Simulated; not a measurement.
TePd (P6_3/mmc)

Method: DFT PBEsol, scalar-relativistic, plane waves, PAW.

Plane waves to 420 eV, a k mesh through Γ of 12×12×8 on the computed 4-atom cell and Gaussian smearing (0.10 eV); no spin polarisation.

The structure is relaxed at this level of theory with its symmetry kept. Whether it is the stable form of this composition wasn't checked.

The structure is hexagonal, space group P6_3/mmc (No. 194). The conventional cell has a = 4.157 Å, b = 4.157 Å, c = 5.618 Å, α = 90.00°, β = 90.00°, γ = 120.00°. Around Te (site symmetry -6m2) lie 6 Pd at 2.78 Å. Pd (site symmetry -3m) is surrounded by 6 Te at 2.78 Å and 2 Pd at 2.81 Å.

| Property | Result |
| --- | --- |
| Volume per atom | 21.02 Å³ |
| Formation energy from the elements' standard states (uncorrected) | -0.378 eV/atom |
| Kohn–Sham band gap | none (metal) |
| Density of states at the Fermi level | 1.85 states/eV per cell |
| Löwdin character within 0.5 eV of the Fermi level | Te 5p 58 %, Pd 4d 33 %, unprojected 6 % |
| Bulk modulus | 116 GPa |
| Its pressure derivative | 5.1 |
| Bader charges (e) | Te (2 in the cell) 0.22, Pd (2 in the cell) -0.22 |

Spin-orbit coupling is left out, which matters for the bands of heavy elements.

Run times: 8 of the runs behind this took 1.6 to 78 s of wall time each (median 40 s), on 1 to 4 threads of Arm Neoverse V2 (where recorded). For example: PBEsol fixed-volume relaxation (4 runs), 29 to 49 s each on one thread; PBEsol single point, 78 s on one thread. The times give a sense of scale, and aren't a controlled comparison. Some hosts were shared, and the program was a development build.
